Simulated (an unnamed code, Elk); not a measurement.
# Ti: Kohn–Sham core eigenvalues

```
CELL_PARAMETERS angstrom
0.00000 2.03000 2.03000
2.03000 0.00000 2.03000
2.03000 2.03000 0.00000
ATOMIC_POSITIONS crystal
Ti 0.00000 0.00000 0.00000
```

The cell is COD entry 1534878, as deposited and not checked against the literature; nothing was relaxed.

These are results of DFT, PBE, all-electron APW+lo, Dirac cores, scalar-relativistic bands in Elk 11.2.3 with local patches, not measurements.

Settings: a Γ-centred 12×12×12 k mesh, Fermi–Dirac smearing of 0.0272 eV, R·Kmax = 8 on the mean sphere radius, lmax = 10, no spin polarisation; the unnamed code's LAPW agrees with Elk's plain run of this crystal in finding no gap (where the two part, Elk's levels and gaps are left out).

Levels are Kohn–Sham eigenvalues in eV below the Fermi level. Cores are solved by the Dirac equation on point nuclei, without Breit or QED terms; the bands are scalar-relativistic. These are initial-state values: measured binding energies are usually larger (except deep s levels of the heaviest atoms), while splittings and shifts carry over better.

**Question.** List the core levels of Ti.

**Answer.** 1s 4861.9, 2s 530.79, 2p1/2 441.95, 2p3/2 436.18.

**Question.** What are the spin–orbit splittings of the core shells of Ti?

**Answer.** 2p 5.8 eV.

Shifts from these values (positive: deeper below the Fermi level) under changes of the run:

```
               change  Ti 1s (eV)  Ti 2p3/2 (eV)
volume scaled by 0.96       -0.13          -0.14
volume scaled by 1.04       +0.13          +0.13
       functional LDA      -13.00              ?
volume scaled by 1.02       +0.06          +0.07
    functional PBEsol           ?          -0.36
volume scaled by 0.94       -0.20          -0.21
volume scaled by 0.98       -0.07          -0.07
volume scaled by 1.01       +0.03          +0.03
volume scaled by 0.99       -0.03          -0.03
volume scaled by 1.06       +0.19          +0.19
```

**Question.** Give the missing entry: row "functional LDA", column "Ti 2p3/2 (eV)".

**Answer.** -0.50.

**Question.** What belongs in the row "functional PBEsol", column "Ti 1s (eV)"?

**Answer.** -6.00.

Wall time: unnamed code, 8.2 s, on one thread of Arm Neoverse N1 (where recorded). Time covers all that its run computed. Some hosts were shared. The unnamed code was a development build.
